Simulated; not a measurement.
Si₅P₆O₂₅, one structure, two calculations

Cell: a Materials Project structure (computed, not necessarily an observed phase).

Space group R-3:H (No. 148); a = 7.8655, c = 24.1259 Å, γ = 120.00°.

| site | Wyckoff | site symmetry | x | y | z |
| --- | --- | --- | --- | --- | --- |
| Si1 | 3a | -3. | 0.0000 | 0.0000 | 0.0000 |
| Si2 | 6c | 3. | 0.0000 | 0.0000 | 0.8199 |
| Si4 | 6c | 3. | 0.0000 | 0.0000 | 0.5661 |
| P | 18f | 1 | 0.0477 | 0.4002 | 0.5743 |
| O12 | 18f | 1 | 0.1272 | 0.2057 | 0.7781 |
| O18 | 18f | 1 | 0.7992 | 0.9817 | 0.4098 |
| O23 | 3b | -3. | 0.0000 | 0.0000 | 0.5000 |
| O24 | 18f | 1 | 0.2026 | 0.4542 | 0.5292 |
| O30 | 18f | 1 | 0.4574 | 0.1897 | 0.2926 |

One atom of each set is listed; the run and its k-mesh use a cell of 36 atoms with edges of 9.24, 9.24, 9.24 Å.

First run. The numbers come from a DFT calculation (PBE, plane waves and PAW, scalar-relativistic, 420 eV cutoff, Γ-centred 3×3×3 k-points, Fermi–Dirac smearing 0.02 eV).

```
site  V_zz (10²¹ V/m²)     η
 Si1             -0.52  0.00
 Si2            -0.053  0.00
 Si4              0.29  0.00
   P              3.02  0.66
 O12             12.53  0.10
 O18             12.04  0.21
 O23             10.53  0.00
 O24             11.22  0.34
 O30             12.20  0.15
```

Second run. The same atoms and settings, except that the functional is r2SCAN and the cutoff is 500 eV.

**Question.** What does the second run give?

**Answer.** 

```json
{"site": "Si1", "V_zz": "-0.50", "η": "0.00", "change of V_zz": "+0.02"}
{"site": "Si2", "V_zz": "-0.049", "η": "0.00", "change of V_zz": "0.00"}
{"site": "Si4", "V_zz": "0.26", "η": "0.00", "change of V_zz": "-0.03"}
{"site": "P", "V_zz": "3.15", "η": "0.65", "change of V_zz": "+0.13"}
{"site": "O12", "V_zz": "12.65", "η": "0.09", "change of V_zz": "+0.12"}
{"site": "O18", "V_zz": "12.12", "η": "0.20", "change of V_zz": "+0.08"}
{"site": "O23", "V_zz": "10.41", "η": "0.00", "change of V_zz": "-0.12"}
{"site": "O24", "V_zz": "11.32", "η": "0.34", "change of V_zz": "+0.10"}
{"site": "O30", "V_zz": "12.30", "η": "0.16", "change of V_zz": "+0.10"}
```

The largest change of V_zz is on P, from 3.02 to 3.15. In per cent, |V_zz| changes by -5 on Si, +4 on P, -1 to +1 on O (all sites that start above 0.5).

For the first run: At this cell the PBE pressure is 7 GPa, so with PBE the cell would grow if it were relaxed. The entry's cell may itself be off. The largest force is 0.7 eV/Å, so the atoms aren't at the calculated equilibrium and relaxing them would move these values.
For the second run: The largest force is 0.3 eV/Å, so the atoms aren't at the calculated equilibrium and relaxing them would move these values.

Run times: of two timed runs behind this (inputs of 36 atoms), the shorter needed 59 s of wall time and the longer 2 min, on one thread of Arm Neoverse V1. Launch command: `dft run input.yaml --threads 1 --pin off --max-ram 2560MiB --backend cpu --events-out ev --progress --plain --runs-dir out`. The hosts were shared with other jobs. The program was a development build.
